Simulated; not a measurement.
The calculation used an electronic-structure code, DFT PBE, scalar-relativistic, plane waves, PAW. All cells share a 420 eV cutoff and Γ-centred k meshes spaced at most about 0.3 Å⁻¹ (about 0.25 or finer for metals, 2π included). No spin polarisation.

All energies are static (0 K, no zero-point motion).

Compare these two cells of Ba₃N, each relaxed at this level.

A.

```yaml
crystal:
  lattice:
    - [5.58216, 0.00000, 0.00000]
    - [-2.79108, 4.83429, 0.00000]
    - [0.00000, 0.00000, 5.38051]
  atoms:
    - { symbol: Ba, position: [0.00000, 0.00000, 0.50000] }
    - { symbol: Ba, position: [0.33333, 0.66667, 0.00000] }
    - { symbol: Ba, position: [0.66667, 0.33333, 0.00000] }
    - { symbol: N, position: [0.00000, 0.00000, 0.00000] }
```

B.

```yaml
crystal:
  lattice:
    - [4.95947, 0.00000, 0.00000]
    - [0.00000, 4.95947, 0.00000]
    - [0.00000, 0.00000, 4.95947]
  atoms:
    - { symbol: Ba, position: [0.00000, 0.50000, 0.50000] }
    - { symbol: Ba, position: [0.50000, 0.00000, 0.50000] }
    - { symbol: Ba, position: [0.50000, 0.50000, 0.00000] }
    - { symbol: N, position: [0.00000, 0.00000, 0.00000] }
```

Task: Which would you expect to be lower, and how large is the difference?

Result: A is lower, by 0.52 eV/atom. A has the Li3N type, space group P6/mmm (No. 191), 36.3 Å³/atom and no gap on its mesh; B has the Cu3Au (L1_2) type, space group Pm-3m (No. 221), 30.5 Å³/atom and no gap. Counting Ba atoms around N (those within 1.25 times the shortest such distance or 1.15 times the sum of covalent radii; a plus sign parts nearer from farther groups; the shortest distance is added where it is long for a bond), A has N 2+6 and B has N 12 from 3.5 Å. The lower one is the more open, so pressure narrows the difference. Even the lower one lies +0.23 eV/atom against the reference forms of the elements (uncorrected), so neither is stable at this level. In A, around Ba on a site of symmetry 6/mmm lie 2 N at 2.69 Å and 12 Ba at 4.20 Å; Ba on a site of symmetry -6m2 is surrounded by 3 Ba at 3.22 Å, 3 N at 3.22 Å and 6 Ba at 4.20 Å; N is surrounded by 2 Ba at 2.69 Å and 6 Ba at 3.22 Å. In B, Ba has 4 N at 3.51 Å and 8 Ba at 3.51 Å; N has 12 Ba at 3.51 Å. Both come from invented guesses. The lowest form computed isn't among them: it has space group P6_3/mcm (No. 193), 45.3 Å³/atom, is reached from a Materials Project cell and lies 0.57 eV/atom below the best shown.

In P6/mmm, Pm-3m an odd number of electrons in the primitive cell allows no gap without spin; a larger cell or a magnetic state could open one. A magnetic state wasn't ruled out in cells without spin, among them P6/mmm, Pm-3m. Cells relaxed within their symmetry can be saddle points. Some candidate types were left out of the draw beforehand, so a known form may be missing.
